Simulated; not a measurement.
# Calculated gradients around a point defect for AgCl with Na replacing Ag

Defect: Na replacing Ag, neutral cell, 32 atoms; a supercell of AgCl (space group P2_1/m) built from an entry of the Crystallography Open Database (COD) (listed for 8.6 GPa), with the ions relaxed around the defect (PBE).

Space group Pm (No. 6); a = 7.0600, b = 8.0220, c = 10.4860 Å, β = 100.69°.

```csv
site,Wyckoff,site symmetry,x,y,z
Na,1a,m,0.0853,0.0000,0.1175
Ag2,1a,m,0.0575,0.0000,0.6060
Ag3,1b,m,0.0704,0.5000,0.0998
Ag4,1b,m,0.0724,0.5000,0.5998
Ag5,1a,m,0.5716,0.0000,0.1018
Ag6,1a,m,0.5708,0.0000,0.6005
Ag7,1b,m,0.5735,0.5000,0.0988
Ag8,1b,m,0.5562,0.5000,0.5993
Ag9,2c,1,0.4382,0.2507,0.4006
Ag10,2c,1,0.4253,0.2455,0.8995
Ag13,2c,1,0.9359,0.2501,0.3957
Ag14,2c,1,0.9228,0.2561,0.8930
Cl17,1a,m,0.1746,0.0000,0.3710
Cl18,1a,m,0.1498,0.0000,0.8718
Cl19,1b,m,0.1703,0.5000,0.3624
Cl20,1b,m,0.1665,0.5000,0.8629
Cl21,1a,m,0.6735,0.0000,0.3633
Cl22,1a,m,0.6607,0.0000,0.8609
Cl23,1b,m,0.6700,0.5000,0.3597
Cl24,1b,m,0.6570,0.5000,0.8607
Cl25,2c,1,0.3396,0.2502,0.1393
Cl26,2c,1,0.3292,0.2447,0.6383
Cl29,2c,1,0.8401,0.2459,0.1323
Cl30,2c,1,0.8288,0.2561,0.6333
```

One atom of each set is listed.

Computed with an electronic-structure code: DFT, PBE, plane waves and PAW, scalar-relativistic, 420 eV cutoff, Γ-centred 3×3×2 k-points, Fermi–Dirac smearing 0.01 eV.

Conventions: |V_zz| ≥ |V_yy| ≥ |V_xx|, η = (V_xx − V_yy)/V_zz, C_Q = eQV_zz/h.

Moments used: Q(23Na) = 104.0 mb; Q(35Cl) = -81.12 mb. A dash for C_Q marks nuclei without such a moment.

The last gradient column comes from a run on the pure host: its own cell of 4 atoms at the same lattice, PBE, 10×8×7 k-points, ions relaxed with PBE. Small differences can come from the two k-meshes. Its pressure is 10 GPa.

Problem. What gradients do the nuclei at and around the defect feel?

Solution. The run is not spin-polarised.

```csv
site,atoms alike,distance (Å),V_zz (10²¹ V/m²),η,C_Q (MHz),V_zz (η) in the pure host
Na,1,0.00,0.38,0.27,0.951,Ag 2.33 (0.25)
Cl17,1,2.62,-6.36,0.13,12.5,-3.91 (0.14)
Cl29,2,2.65,4.52,0.83,-8.86,-3.91 (0.14)
Cl25,2,2.67,-5.18,0.50,10.2,-3.91 (0.14)
Cl18,1,2.70,4.40,0.89,-8.62,-3.91 (0.14)
Ag14,2,3.17,2.57,0.42,–,2.33 (0.25)
Ag5,1,3.47,2.41,0.36,–,2.33 (0.25)
Cl22,1,3.64,-4.81,0.29,9.44,-3.91 (0.14)
Ag13,2,3.85,2.44,0.42,–,2.33 (0.25)
Ag3,1,4.02,2.37,0.38,–,2.33 (0.25)
Ag9,2,4.04,2.22,0.41,–,2.33 (0.25)
Ag10,2,4.11,2.48,0.28,–,2.33 (0.25)
Cl23,1,5.82,-4.31,0.14,8.46,-3.91 (0.14)
Ag8,1,6.81,2.21,0.48,–,2.33 (0.25)
```

The nearest sites are listed, then the nearest (where missing) and the farthest of each element: 14 of 24 sites, with |V_zz| up to 4.15 on the others.

Against the pure host, among the host's own atoms, the gradient tensor moves most on Cl29 at 2.65 Å, by 4.38 along its most changed direction (V_zz from -3.91 to 4.52, now along another axis); on Ag8, the farthest listed (6.81 Å), it moves by 0.52. On Cl29 and Cl18 the largest value lies along another axis than in the host, so the two V_zz can't be compared directly.

The impurity has 6 Cl at 2.62–2.70 Å.

The defect repeats with the cell of 32 atoms, so it feels its images. Ag5, Ag3, Cl23 and Ag8 lie about as near to a second image as to the first, so V_zz and η there (zeros too) aren't those beside a lone defect. The relaxation keeps the site symmetry m of the start, so the impurity can move only within its mirror plane; a start off the site could end lower. Without spin–orbit coupling (the program notes it for Ag) the gradients can shift by some per cent, and by up to a factor of two as the program warns. With a gap of 0.8 eV on this mesh, small gradients can still move by 0.1 × 10²¹ V/m² or more as the k-mesh gets denser. The cell keeps the host's lattice, and with the defect in it the PBE pressure is 10 GPa. Where η is near 1 the sign of V_zz means little.

The relaxation (5 steps) took 2.9 min of wall time (11 min of CPU time) and 3.5 GiB at its peak, on 4 threads of Arm Neoverse V2 (aarch64; 8 cores open to the job, memory cap 8.0 GiB, no GPU), a shared host with a load of 0.5 a core.
